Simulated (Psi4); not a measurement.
# CHF3 (trifluoromethane): M06-2X/def2-SVPD

What is the vertical electron affinity of CHF3 (trifluoromethane) at M06-2X/def2-SVPD? 

The results are computed with Psi4 1.11.

1 further run of the same task is left out (set aside as unsound or not needed).

**Experimental background.**

From NIST CCCBDB, for the gas: dipole moment 1.65 D.

How close the calculation comes is told below.

**1. The structure to begin with**

CHF3: 5 atoms, total charge 0, spin state singlet. SMILES: `FC(F)F`. Geometry: relaxed at PBE0-D4/def2-TZVP.

Bond lengths: F1–C2 1.331 Å, C2–F3 1.331 Å, C2–F4 1.331 Å, C2–H5 1.093 Å. Angles: F1–C2–F3 108.5°, F1–C2–F4 108.5°, F3–C2–F4 108.5°, F1–C2–H5 110.4°, F3–C2–H5 110.4°, F4–C2–H5 110.4°.

**2. The energy at M06-2X/def2-SVPD**

Input file job.dat:

```
memory 2200 mb

molecule geom {
  F     -0.668650    -0.329700     1.079190
  C      0.019500     0.056360     0.006820
  F      1.047350    -0.773770    -0.157470
  F     -0.772570    -0.035090    -1.059420
  H      0.374370     1.082210     0.130870
  units angstrom
  symmetry c1
  no_reorient
  no_com
}

set basis def2-SVPD
set puream true
set e_convergence 1e-09
set d_convergence 1e-08
set scf_type pk
set dft_radial_points 99
set dft_spherical_points 590

energy("m06-2x")
```

On the command line:

```sh
$ psi4 -i job.dat -o job.out -n 1
```

job.out:

```text
[...]
  Running in c1 symmetry.
[...]
  Nuclear repulsion =  133.952934315841162
[...]
  Multiplicity = 1
[...]
  Nalpha       = 17
  Nbeta        = 17
[...]
    Number of basis functions: 97
[...]
   @RKS iter   1:  -337.82584638429938   -1.78929e-01   4.48655e-03 DIIS/ADIIS
[...]
   @RKS iter  10:  -337.88775338176379    1.70530e-13   8.55807e-09 DIIS
[...]
    Orbital Energies [Eh]
    ---------------------
    Doubly Occupied:
       1A    -25.302882     2A    -25.302877     3A    -25.302870
       4A    -10.821547     5A     -1.461522     6A     -1.364879
       7A     -1.364877     8A     -0.828534     9A     -0.719099
      10A     -0.704290    11A     -0.704287    12A     -0.583856
      13A     -0.583853    14A     -0.545410    15A     -0.545409
      16A     -0.524215    17A     -0.488837
[...]
  @RKS Final Energy:  -337.88775338176379
   => Energetics <=
    Nuclear Repulsion Energy =            133.9529343158411621
    One-Electron Energy =                -734.7071285431577508
    Two-Electron Energy =                 280.6433931044805377
    DFT Exchange-Correlation Energy =     -17.7769522589277535
    Empirical Dispersion Energy =           0.0000000000000000
    VV10 Nonlocal Energy =                  0.0000000000000000
    Total Energy =                       -337.8877533817637868
[...]
 Multipole Moments:
 ------------------------------------------------------------------------------------
     Multipole            Electronic (a.u.)      Nuclear  (a.u.)        Total (a.u.)
 ------------------------------------------------------------------------------------
 L = 1.  Multiply by 2.5417464519 to convert [e a0] to [Debye]
 Dipole X            :          5.9878439           -5.7702031            0.2176407
 Dipole Y            :         17.3091059          -16.6799889            0.6291170
 Dipole Z            :          2.0933738           -2.0173015            0.0760722
 Magnitude           :                                                    0.6700318
[...]
```

Wall time 32 s (1 thread of Intel Xeon Platinum 8259CL at 2.50GHz (Skylake/Cascade Lake), shared host); peak memory 1 GiB.

**3. The doublet anion: energy and forces at UM06-2X/def2-SVPD**

Input file job.in:

```
memory 2200 mb

molecule geom {
  -1 2
  F
  C 1 1.331379
  F 2 1.331384 1 108.51936
  F 2 1.331392 1 108.51995 3 117.74182
  H 2 1.092561 1 110.40751 3 -121.13036
  symmetry c1
  no_reorient
  no_com
}

set reference uks
set puream true
set e_convergence 1e-09
set d_convergence 1e-08
set scf_type pk
set dft_radial_points 99
set dft_spherical_points 590
set maxiter 100

e_tot, wfn = gradient("m06-2x/def2-SVPD", return_wfn=True)
print_variables()
```

On the command line:

```sh
$ psi4 -i job.in -o job.out -n 1
```

job.out:

```text
[...]
  Running in c1 symmetry.
[...]
  Nuclear repulsion =  133.952939064774938
[...]
  Multiplicity = 2
[...]
  Nalpha       = 18
  Nbeta        = 17
[...]
    Number of basis functions: 97
[...]
   @UKS iter   1:  -337.74419684052361   -9.72791e-02   4.34823e-03 ADIIS/DIIS
[...]
   @UKS iter  14:  -337.81384601752279   -5.62750e-12   3.50688e-09 DIIS
[...]
   @S^2 Observed:                7.515961763E-01
[...]
    Orbital Energies [Eh]
    ---------------------
    Alpha Occupied:
       1A    -25.126216     2A    -25.126214     3A    -25.126208
       4A    -10.630402     5A     -1.284155     6A     -1.188556
       7A     -1.188554     8A     -0.649566     9A     -0.537812
      10A     -0.527974    11A     -0.527971    12A     -0.408447
      13A     -0.408443    14A     -0.369570    15A     -0.369567
      16A     -0.348872    17A     -0.306024    18A      0.101087
    Alpha Virtual:
      19A      0.208222    20A      0.213074    21A      0.213075
      22A      0.270829    23A      0.270830    24A      0.286586
      25A      0.286588    26A      0.293506    27A      0.347246
[...]
  @UKS Final Energy:  -337.81384601752279
   => Energetics <=
    Nuclear Repulsion Energy =            133.9529390647749381
    One-Electron Energy =                -740.6878869308388857
    Two-Electron Energy =                 286.7601352104022112
    DFT Exchange-Correlation Energy =     -17.8390333618610413
    Empirical Dispersion Energy =           0.0000000000000000
    VV10 Nonlocal Energy =                  0.0000000000000000
    Total Energy =                       -337.8138460175227920
[...]
 Multipole Moments:
 ------------------------------------------------------------------------------------
     Multipole            Electronic (a.u.)      Nuclear  (a.u.)        Total (a.u.)
 ------------------------------------------------------------------------------------
 L = 1.  Multiply by 2.5417464519 to convert [e a0] to [Debye]
 Dipole X            :          2.0412083           -1.3257348            0.7154735
 Dipole Y            :         -1.2328472            0.8006768           -0.4321704
 Dipole Z            :         -0.8871612            0.5761993           -0.3109619
 Magnitude           :                                                    0.8918357
[...]
  -Total Gradient:
     Atom            X                  Y                   Z
    ------   -----------------  -----------------  -----------------
       1       -0.000053137400     0.000064596046     0.004313020424
       2        0.002431511206    -0.001472907426    -0.001057084422
       3       -0.000071010849     0.004129949531    -0.001361843283
       4       -0.003660092432    -0.001870167875    -0.001369692470
       5        0.001280672476    -0.000769810245    -0.000554359914
[...]
```

It took 70 s on 1 thread of Intel Xeon Platinum 8259CL at 2.50GHz (Skylake/Cascade Lake), shared host; peak memory 1 GiB.

**4. Summary of results**

At M06-2X/def2-SVPD:

```
                                         quantity          value
                       singlet CHF3: total energy  -337.88775 Eh
                      singlet CHF3: dipole moment         1.70 D
                        singlet CHF3: HOMO energy      -13.30 eV
                        singlet CHF3: LUMO energy        0.87 eV
                      singlet CHF3: HOMO–LUMO gap       14.18 eV
                      doublet anion: total energy  -337.81385 Eh
doublet anion: HOMO energy (highest over α and β)        2.75 eV
 doublet anion: LUMO energy (lowest over α and β)        2.94 eV
                              doublet anion: ⟨S²⟩          0.752
          doublet anion: largest force on an atom     0.224 eV/Å
vertical electron affinity (to the doublet anion)      -2.011 eV
```

What this shows: The anion lies 2.01 eV (194 kJ/mol) above the neutral: the electron isn't bound at this level, and such a value depends on the basis. At M06-2X/def2-SVPD: Experiment gives 1.65 D for the dipole moment (NIST CCCBDB), so the computed value is 0.05 D (3 %) too high. The HOMO (doublet anion) lies at positive energy, 2.75 eV; only total energies tell whether the electron is bound.
